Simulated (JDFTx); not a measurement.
# InTe: equation of state with PBE

InTe:

```xyz
2
Lattice="0.0000 3.0800 3.0800 3.0800 0.0000 3.0800 3.0800 3.0800 0.0000" Properties=species:S:1:pos:R:3 pbc="T T T"
Te    3.0800    3.0800    3.0800
In    0.0000    0.0000    0.0000
```

* Program: JDFTx 1.7.0 (patched build)
* Task: equation of state
* Functional: PBE
* Potentials or basis: PseudoDojo-SR-PBE-0.4.1-standard (Te) + PseudoDojo-SR-PBE-0.5-standard (In) with smoothed tails
* Cutoff: 1088 eV
* Density cutoff: 8708 eV
* k mesh: 8 × 8 × 8
* Occupations: fermi-dirac, width 0.05 eV
* Spin: no spin polarisation

```json
{
  "Equilibrium volume": "31.20 Å³/atom (rough: see the caveat)",
  "Bulk modulus": "39 GPa (rough)"
}
```

Energy against volume, from the lowest point:
| volume (Å³/atom) | energy (meV/atom) |
| --- | --- |
| 27.465 | 70.89 |
| 28.049 | 48.27 |
| 28.634 | 30.66 |
| 29.218 | 17.48 |
| 29.802 | 8.24 |
| 30.387 | 2.53 |
| 30.971 | 0.00 |

Caveat: the minimum lies near or beyond the end of the volumes run. The run has no spin-orbit coupling, so splittings on Te are missing.
